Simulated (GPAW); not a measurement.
The system is InRh.

```xyz
2
Lattice="3.1960 0.0000 0.0000 0.0000 3.1960 0.0000 0.0000 0.0000 3.1960" Properties=species:S:1:pos:R:3 pbc="T T T"
In    1.5980    1.5980    1.5980
Rh    0.0000    0.0000    0.0000
```

| Quantity | Value |
| --- | --- |
| Program | GPAW 26.7.0 |
| Task | relaxation of cell and atoms |
| Functional | PBEsol |
| Dispersion | D3(BJ)+ATM |
| Potentials or basis | PAW data sets generated in the run's folder for this functional |
| Cutoff | 600 eV |
| Basis | pw |
| k mesh | 8 × 8 × 8 |
| Occupations | fermi-dirac, width 0.05 eV |
| Spin | no spin polarisation |

At the start: pressure -4.8 GPa; volume 16.32 Å³/atom.

Problem. How do energy, volume and symmetry change on relaxing?

Solution. Over 3 steps the energy falls by 6.7 meV/atom and the volume is 15.87 Å³/atom (-2.8 %); space group Pm-3m (No. 221, to 0.05 Å).

Step by step:
```tsv
step	energy change (eV)	largest force (eV/Å)	pressure (GPa)	volume (Å³)
1	0.0000	0.0000	-4.79	32.65
2	-0.0084	0.0000	-3.03	32.31
3	-0.0135	0.0000	0.13	31.74
```

Final structure:
```yaml
crystal:
  lattice:
    - [3.16632, 0.00000, 0.00000]
    - [0.00000, 3.16632, 0.00000]
    - [0.00000, 0.00000, 3.16632]
  atoms:
    - { symbol: In, position: [0.50000, 0.50000, 0.50000] }
    - { symbol: Rh, position: [0.00000, 0.00000, 0.00000] }
```

Caveat: the real-space grid changes only in steps as the cell moves; pairwise dispersion overbinds metals, which lowers pressure and volume.

The GPAW run behind this (2 atoms in its input) took 60 s (wall time) on one thread of Arm Neoverse V1. The host was shared with other jobs, which can slow a run.
